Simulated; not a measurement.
## TiRh₃: course of a relaxation

Level of theory: DFT r2SCAN, scalar-relativistic, plane waves, PAW. Settings: 500 eV cutoff, 12×12×12 k-mesh, Gaussian smearing of 0.10 eV, no spin polarisation.

What was changed in HfRh3: Hf → Ti on all its sites, cell and atoms relaxed.

Command:

```bash
dft run input.yaml --threads 1 --pin off --max-ram 2560MiB --backend cpu --events-out ev --progress --plain --runs-dir out
```

Input:

```yaml
crystal:
  lattice:
    - [3.848591853, 0.0, 0.0]
    - [0.0, 3.848591853, 0.0]
    - [0.0, 0.0, 3.848591853]
  atoms:
    - { symbol: Ti, position: [0.0, 0.0, 0.0] }
    - { symbol: Rh, position: [0.0, 0.5, 0.5] }
    - { symbol: Rh, position: [0.5, 0.0, 0.5] }
    - { symbol: Rh, position: [0.5, 0.5, 0.0] }
basis:
  ecutwfc: 500
kpoints:
  mp_grid: { grid: [12, 12, 12] }
hamiltonian:
  xc: r2scan
scf:
  occupations: { method: gaussian, width: 0.1 }
output:
  forces: true
  stress: true
  eigenvalues: true
relax:
  adjacent_minimum: "off"
  f_tol: 0.01
  max_steps: 60
  cell: { stress_tol: 0.1 }
```

F is the free energy. Steps run on the plane waves of an earlier cell, but the last one, and at times one on the way, on a freshly chosen basis, so a repeated geometry can differ a little in energy.

Steps:

| step | F − F(1) (eV) | largest force component (eV/Å) | V (Å³/atom) | P (GPa) |
| --- | --- | --- | --- | --- |
| 1 | 0.0000 | 0.000 | 14.251 | -5.24 |
| 2 | -0.0013 | 0.000 | 13.649 | 5.62 |
| 3 | -0.0210 | 0.000 | 13.954 | -0.22 |
| 4 | -0.0211 | 0.000 | 13.942 | 0.00 |
| 5 | -0.0207 | 0.000 | 13.942 | -0.01 |

Relaxed structure:

```cif
data_structure
_symmetry_space_group_name_H-M 'P 1'
_symmetry_Int_Tables_number 1
_cell_length_a 3.8206
_cell_length_b 3.8206
_cell_length_c 3.8206
_cell_angle_alpha 90.000
_cell_angle_beta 90.000
_cell_angle_gamma 90.000
_cell_volume 55.77
loop_
_atom_site_label
_atom_site_type_symbol
_atom_site_fract_x
_atom_site_fract_y
_atom_site_fract_z
_atom_site_occupancy
Ti1 Ti 0.00000 0.00000 0.00000 1
Rh1 Rh 0.00000 0.50000 0.50000 1
Rh2 Rh 0.50000 0.00000 0.50000 1
Rh3 Rh 0.50000 0.50000 0.00000 1
```

It takes space group Pm-3m (No. 221, cubic). Conventional cell: a = 3.821 Å, b = 3.821 Å, c = 3.821 Å, α = 90.00°, β = 90.00°, γ = 90.00°. Around Ti (site symmetry m-3m) lie 12 Rh at 2.70 Å. Rh (site symmetry 4/mmm) has 4 Ti at 2.70 Å and 8 Rh at 2.70 Å as nearest neighbours.

The run converged. The run took 2.1 min on 1 thread of Intel(R) Xeon(R) Platinum 8259CL CPU @ 2.50GHz (Skylake/Cascade Lake), with other jobs on the host, peak memory 0.64 GiB.